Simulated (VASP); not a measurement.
# AlP (F-43m) in VASP: a series of runs

The runs below take AlP through single point, with PBE0.

Program: VASP 6.6.1. These are calculated values, not measurements. Logs are shortened: lines on timing, memory, paths and dates and some standing lists are left out, and cuts for length are marked.

### Step 1. The crystal as given

Symmetry: F-43m, No. 216, cubic system. Conventional cell: a = 5.451 Å, b = 5.451 Å, c = 5.451 Å, α = 90.00°, β = 90.00°, γ = 90.00°. P (site symmetry -43m) is surrounded by 4 Al at 2.36 Å. Around Al (site symmetry -43m) lie 4 P at 2.36 Å.

### Step 2. Single point, PBE0

POSCAR reads:

```
AlP
1.0
    0.0000000000      2.7255000000      2.7255000000
    2.7255000000      0.0000000000      2.7255000000
    2.7255000000      2.7255000000      0.0000000000
P Al
1 1
Direct
    0.7500000000      0.7500000000      0.7500000000
    0.0000000000      0.0000000000      0.0000000000
```

INCAR.step1 reads:

```
ALGO     = Normal         # electronic algorithm
EDIFF    = 1E-5           # SCF threshold, eV
ENCUT    = 340            # plane-wave cutoff, eV
GGA      = PE             # functional
ISIF     = 2              # what is computed and relaxed
ISMEAR   = 0              # smearing method
LASPH    = T              # aspherical terms in the spheres
LCHARG   = F              # write CHGCAR
LREAL    = F              # projectors in reciprocal space
LWAVE    = T              # write WAVECAR
NBANDS   = 12             # bands
NELM     = 100            # most SCF steps
NKRED    = 1            
PREC     = Accurate       # precision mode
SIGMA    = 0.01           # smearing width, eV
```

INCAR.step2 reads:

```
AEXX     = 0.25           # exact-exchange fraction
ALGO     = Normal         # electronic algorithm
EDIFF    = 1E-6           # SCF threshold, eV
ENCUT    = 340            # plane-wave cutoff, eV
GGA      = PE             # functional
ISIF     = 2              # what is computed and relaxed
ISMEAR   = 0              # smearing method
ISTART   = 1            
LASPH    = T              # aspherical terms in the spheres
LCHARG   = F              # write CHGCAR
LHFCALC  = T              # exact exchange
LREAL    = F              # projectors in reciprocal space
LWAVE    = F              # write WAVECAR
NBANDS   = 12             # bands
NELM     = 100            # most SCF steps
NKRED    = 1            
PREC     = Accurate       # precision mode
PRECFOCK = Fast         
SIGMA    = 0.01           # smearing width, eV
```

KPOINTS reads:

```
k-points
0
Gamma
  3 3 3
```

Potentials or basis: VASP PAW PBE potentials, release 64 (P, Al).

Launch:

```bash
> cat potpaw_PBE.64/P/POTCAR potpaw_PBE.64/Al/POTCAR > POTCAR
> cp INCAR.step1 INCAR
> mpirun -np 1 vasp_std > vasp.out
> cp INCAR.step2 INCAR
> mpirun -np 1 vasp_std > vasp.out
```

OUTCAR:

```text
AEXX = 0.25
   EDIFF = 1E-6
   ENCUT = 340
   GGA = PE
   ISIF = 2
   ISMEAR = 0
   ISTART = 1
   LASPH = T
   LHFCALC = T
   LREAL = F
   NELM = 100
   NKRED = 1
   PREC = Accurate
   PRECFOCK = Fast

 Found      4 irreducible k-points:

 Following reciprocal coordinates:
            Coordinates               Weight
  0.000000  0.000000  0.000000      1.000000
  0.333333  0.000000  0.000000      8.000000
  0.333333  0.333333  0.000000      6.000000
 -0.333333  0.333333  0.000000     12.000000
   k-points           NKPTS =      4   k-points in BZ     NKDIM =     27   number of bands    NBANDS=     12
   number of dos      NEDOS =    301   number of ions     NIONS =      2
   total plane-waves  NPLWV =  13824
   dimension x,y,z NGX =    24 NGY =   24 NGZ =   24
   dimension x,y,z NGXF=    48 NGYF=   48 NGZF=   48
   ions per type =               1   1
   NGX,Y,Z   is equivalent  to a cutoff of  10.35, 10.35, 10.35 a.u.
   NGXF,Y,Z  is equivalent  to a cutoff of  20.70, 20.70, 20.70 a.u.
 SYSTEM =  unknown system
   PREC   = accura    normal or accurate (medium, high low for compatibility)
   ISTART =      1    job   : 0-new  1-cont  2-samecut
   ICHARG =      0    charge: 1-file 2-atom 10-const
   ISPIN  =      1    spin polarized calculation?
   LNONCOLLINEAR =      F non collinear calculations
   LSORBIT =      F    spin-orbit coupling
   LASPH  =      T    aspherical Exc in radial PAW
   ENCUT  =  340.0 eV  24.99 Ry    5.00 a.u.   5.80  5.80  5.80*2*pi/ulx,y,z
   NELM   =    100;   NELMIN=  2; NELMDL=  0     # of ELM steps
   EDIFF  = 0.1E-05   stopping-criterion for ELM
   LREAL  =      F    real-space projection
   EDIFFG = 0.1E-04   stopping-criterion for IOM
   NSW    =      0    number of steps for IOM
   IBRION =     -1    ionic relax: 0-MD 1-quasi-New 2-CG
   NFREE  =      0    steps in history (QN), initial steepest desc. (CG)
   ISIF   =      2    stress and relaxation
   ISYM   =      3    0-nonsym 1-usesym 2-fastsym
   POTIM  = 0.5000    time-step for ionic-motion
   TEBEG  =    0.0;   TEEND  =   0.0 temperature during run
   PSTRESS=    0.0 pullay stress
   NELECT =       8.0000    total number of electrons
   NUPDOWN=      -1.0000    fix difference up-down
   EMIN   =  10.00;   EMAX   =-10.00  energy-range for DOS
   EFERMI =   0.00;   METHOD = LEGACY
   ISMEAR =     0;   SIGMA  =   0.01  broadening in eV -4-tet -1-fermi 0-gaus
   EFERMI_NEDOS =   21; number of points for ismear=-14 and -15
   IALGO  =     38    algorithm
   IMIX   =      1    mixing-type and parameters
     AMIX     =   0.40;   BMIX     =  1.00
     AMIX_MAG =   1.60;   BMIX_MAG =  1.00
  volume/ion in A,a.u.               =      20.25       136.63
  Fermi-wavevector in a.u.,A,eV,Ry     =   0.953488  1.801831 12.369596  0.909140
  Thomas-Fermi vector in A             =   2.082148
   LORBIT       =      0    0 simple, 1 ext, 2 COOP (PROOUT), +10 PAW based schemes
   GGA     = PE    functional components
   LHFCALC =     T    Hartree Fock is set to
   PRECFOCK=fast      Normal, Fast or Accurate (Low or Medium for compatibility)
   ENCUT4O =  -1.0   cutoff for four orbital integrals eV
   NKREDX  =     1    reduce k-point grid by
   NKREDY  =     1    reduce k-point grid by
   NKREDZ  =     1    reduce k-point grid by
   AEXX    =    0.2500 exact exchange contribution
   HFSCREEN=    0.0000 screening length (either q_TF or 0.3 A-1)
   HFSCREENC=   0.0000 screening length for correlation (either q_TF or 0.3 A-1)
   ENCUTFOCK=  -1.0 apply spherical cutoff to Coloumb kernel
   IVDW    =     0    specifies the selected vdW correction
   LEPSILON=     F    determine dielectric tensor
   LRPA    =     F    only Hartree local field effects (RPA)
 non-spin polarized calculation
 Gauss-broadening in eV      SIGMA  =   0.01
  energy-cutoff  :      340.00
  volume of cell :       40.49
 maximum number of plane-waves:       589
  NGX = 14; NGY = 14; NGZ = 14

 number of electron       8.0000003 magnetization

 Free energy of the ion-electron system (eV)
  ---------------------------------------------------
  ext. energy  EPLUGINS =         0.00000000
  ---------------------------------------------------
  free energy    TOTEN  =       -12.62753517 eV

  energy without entropy =      -12.62753517  energy(sigma->0) =      -12.62753517

 E-fermi :   3.8710     XC(G=0):  -7.2757

 val. band max:        3.7742395428   @ k =   0.0000   0.0000   0.0000
 cond. band min:       7.5449977061   @ k =   0.3333   0.3333   0.0000
 fundamental gap:      3.7707581633
 Fermi energy:         3.8709628893

 k-point     1 :       0.0000    0.0000    0.0000
  band No.  band energies     occupation
      1      -9.0017      2.00000
      2       3.7742      2.00000
      3       3.7742      2.00000
      4       3.7742      2.00000
      5       8.9324      0.00000
      6      10.0895      0.00000
      7      10.0895      0.00000
      8      10.0895      0.00000
      9      14.6218      0.00000
     10      14.6218      0.00000
     11      15.9816      0.00000
     12      18.0387      0.00000

 k-point     2 :       0.3333    0.0000    0.0000
  band No.  band energies     occupation
      1      -7.7751      2.00000
      2      -0.9884      2.00000
      3       3.0989      2.00000
      4       3.0989      2.00000
      5       8.5550      0.00000
      6      10.5944      0.00000
      7      10.5944      0.00000
      8      13.6553      0.00000
      9      14.9155      0.00000
     10      14.9156      0.00000
     11      16.0644      0.00000
     12      21.3182      0.00000

 k-point     3 :       0.3333    0.3333    0.0000
  band No.  band energies     occupation
      1      -7.3343      2.00000
      2      -0.6153      2.00000
      3       1.8626      2.00000
      4       1.8626      2.00000
      5       7.5450      0.00000
      6       8.6036      0.00000
      7      14.3010      0.00000
      8      14.3010      0.00000
      9      15.5836      0.00000
     10      16.8204      0.00000
     11      20.5630      0.00000
     12      20.5630      0.00000

 k-point     4 :      -0.3333    0.3333    0.0000
  band No.  band energies     occupation
      1      -6.5448      2.00000
      2      -1.6308      2.00000
      3      -0.0762      2.00000
      4       2.1563      2.00000
      5       8.2105      0.00000
      6      12.0281      0.00000
      7      13.3319      0.00000
      8      13.6073      0.00000
      9      14.7313      0.00000
     10      14.7783      0.00000
     11      21.1772      0.00000
     12      21.6293      0.00000

------------------------ aborting loop because EDIFF is reached ----------------------------------------

  FORCE on cell =-STRESS in cart. coord.  units (eV):
  Direction    XX          YY          ZZ          XY          YZ          ZX
  --------------------------------------------------------------------------------------
  -------------------------------------------------------------------------------------
  Total        0.5484063      0.5484063      0.5484063     -0.0000000      0.0000000      0.0000000
  in kB       21.6992388     21.6992388     21.6992388     -0.0000000      0.0000000      0.0000000
  external PRESSURE =      21.6992388 kB  Pullay stress =       0.0000000 kB

 VOLUME and BASIS-vectors are now :
 -----------------------------------------------------------------------------
  energy-cutoff  :      340.00
  volume of cell :       40.49
      direct lattice vectors                 reciprocal lattice vectors
     0.000000000  2.725500000  2.725500000    -0.183452578  0.183452578  0.183452578
     2.725500000  0.000000000  2.725500000     0.183452578 -0.183452578  0.183452578
     2.725500000  2.725500000  0.000000000     0.183452578  0.183452578 -0.183452578

 POSITION                                       TOTAL-FORCE (eV/Angst)
 -----------------------------------------------------------------------------------
      4.08825      4.08825      4.08825         0.000000      0.000000      0.000000
      0.00000      0.00000      0.00000        -0.000000     -0.000000     -0.000000
 -----------------------------------------------------------------------------------
    total drift:                                0.000001      0.000002      0.000002

  FREE ENERGIE OF THE ION-ELECTRON SYSTEM (eV)
  ---------------------------------------------------
  free  energy   TOTEN  =       -12.6275351694 eV

  energy  without entropy=      -12.6275351694  energy(sigma->0) =      -12.62753517
```

Run time: 8.5 s. Hardware: 1 thread of AMD EPYC 9R45 (Zen 5), shared host; peak memory 0.09 GiB.

The run converged, but some of its settings lie outside the range that counts as converged, so its numbers aren't taken as properties of the crystal.

Results:

```yaml
Free_energy: -12.6275 eV
Pressure: 2.2 GPa
Band_gap_on_the_k_mesh: 3.77 eV, indirect (least direct gap 5.16 eV)
```

Caveat: the k mesh is coarse (spacing up to 0.67 Å⁻¹), so the values aren't converged, least of all with exact exchange; the PAW data sets were made with another functional, which shifts forces and pressure a little; an odd mesh through Γ misses points on the zone boundary, where band edges often lie.

### Step 3. Single point, PBE0

POSCAR is that of step 2.

INCAR.step1: that of step 2 with these lines changed.

```diff
@@ -2,3 +2,3 @@
 EDIFF    = 1E-5           # SCF threshold, eV
-ENCUT    = 340            # plane-wave cutoff, eV
+ENCUT    = 460            # plane-wave cutoff, eV
 GGA      = PE             # functional
```

INCAR.step2: that of step 2 with these lines changed.

```diff
@@ -3,3 +3,3 @@
 EDIFF    = 1E-6           # SCF threshold, eV
-ENCUT    = 340            # plane-wave cutoff, eV
+ENCUT    = 460            # plane-wave cutoff, eV
 GGA      = PE             # functional
```

KPOINTS is that of step 2.

Potentials or basis: VASP PAW PBE potentials, release 64 (P, Al).

Launch:

```bash
> cat potpaw_PBE.64/P/POTCAR potpaw_PBE.64/Al/POTCAR > POTCAR
> cp INCAR.step1 INCAR
> mpirun -np 1 vasp_std > vasp.out
> cp INCAR.step2 INCAR
> mpirun -np 1 vasp_std > vasp.out
```

OUTCAR:

```text
AEXX = 0.25
   EDIFF = 1E-6
   ENCUT = 460
   GGA = PE
   ISIF = 2
   ISMEAR = 0
   ISTART = 1
   LASPH = T
   LHFCALC = T
   LREAL = F
   NELM = 100
   NKRED = 1
   PREC = Accurate
   PRECFOCK = Fast

 Found      4 irreducible k-points:

 Following reciprocal coordinates:
            Coordinates               Weight
  0.000000  0.000000  0.000000      1.000000
  0.333333  0.000000  0.000000      8.000000
  0.333333  0.333333  0.000000      6.000000
 -0.333333  0.333333  0.000000     12.000000
   k-points           NKPTS =      4   k-points in BZ     NKDIM =     27   number of bands    NBANDS=     12
   number of dos      NEDOS =    301   number of ions     NIONS =      2
   total plane-waves  NPLWV =  21952
   dimension x,y,z NGX =    28 NGY =   28 NGZ =   28
   dimension x,y,z NGXF=    56 NGYF=   56 NGZF=   56
   ions per type =               1   1
   NGX,Y,Z   is equivalent  to a cutoff of  12.08, 12.08, 12.08 a.u.
   NGXF,Y,Z  is equivalent  to a cutoff of  24.15, 24.15, 24.15 a.u.
 SYSTEM =  unknown system
   PREC   = accura    normal or accurate (medium, high low for compatibility)
   ISTART =      1    job   : 0-new  1-cont  2-samecut
   ICHARG =      0    charge: 1-file 2-atom 10-const
   ISPIN  =      1    spin polarized calculation?
[... 74 lines left out ...]
      4       3.7735      2.00000
      5       8.9321      0.00000
      6      10.0879      0.00000
      7      10.0879      0.00000
      8      10.0879      0.00000
      9      14.6132      0.00000
     10      14.6132      0.00000
     11      15.9815      0.00000
     12      18.0367      0.00000
[... 31 lines left out ...]
 k-point     4 :      -0.3333    0.3333    0.0000
  band No.  band energies     occupation
      1      -6.5452      2.00000
      2      -1.6312      2.00000
      3      -0.0764      2.00000
      4       2.1560      2.00000
      5       8.2093      0.00000
      6      12.0258      0.00000
      7      13.3292      0.00000
      8      13.6052      0.00000
      9      14.7263      0.00000
     10      14.7766      0.00000
     11      21.1732      0.00000
     12      21.6266      0.00000

------------------------ aborting loop because EDIFF is reached ----------------------------------------

  FORCE on cell =-STRESS in cart. coord.  units (eV):
  Direction    XX          YY          ZZ          XY          YZ          ZX
  --------------------------------------------------------------------------------------
  -------------------------------------------------------------------------------------
  Total        0.5501687      0.5501687      0.5501687     -0.0000000      0.0000000      0.0000000
  in kB       21.7689710     21.7689710     21.7689710     -0.0000000      0.0000000      0.0000000
  external PRESSURE =      21.7689710 kB  Pullay stress =       0.0000000 kB

 VOLUME and BASIS-vectors are now :
 -----------------------------------------------------------------------------
  energy-cutoff  :      460.00
  volume of cell :       40.49
      direct lattice vectors                 reciprocal lattice vectors
     0.000000000  2.725500000  2.725500000    -0.183452578  0.183452578  0.183452578
     2.725500000  0.000000000  2.725500000     0.183452578 -0.183452578  0.183452578
     2.725500000  2.725500000  0.000000000     0.183452578  0.183452578 -0.183452578

 POSITION                                       TOTAL-FORCE (eV/Angst)
 -----------------------------------------------------------------------------------
      4.08825      4.08825      4.08825         0.000000      0.000000      0.000000
      0.00000      0.00000      0.00000        -0.000000     -0.000000     -0.000000
 -----------------------------------------------------------------------------------
    total drift:                                0.000000      0.000000     -0.000000

  FREE ENERGIE OF THE ION-ELECTRON SYSTEM (eV)
  ---------------------------------------------------
  free  energy   TOTEN  =       -12.6292731636 eV

  energy  without entropy=      -12.6292731636  energy(sigma->0) =      -12.62927316
```

Wall time 10 s (1 thread of AMD EPYC 9R45 (Zen 5), shared host); peak memory 0.11 GiB.

These settings aren't checked as converged: the numbers below hold their error.

What came out:

```
Free energy            : -12.6293 eV
Pressure               : 2.2 GPa
Band gap on the k mesh : 3.77 eV, indirect (least direct gap 5.16 eV)
```

Caveat: the k mesh is coarse (spacing up to 0.67 Å⁻¹), so the values aren't converged, least of all with exact exchange; the PAW data sets were made with another functional, which shifts forces and pressure a little; an odd mesh through Γ misses points on the zone boundary, where band edges often lie.
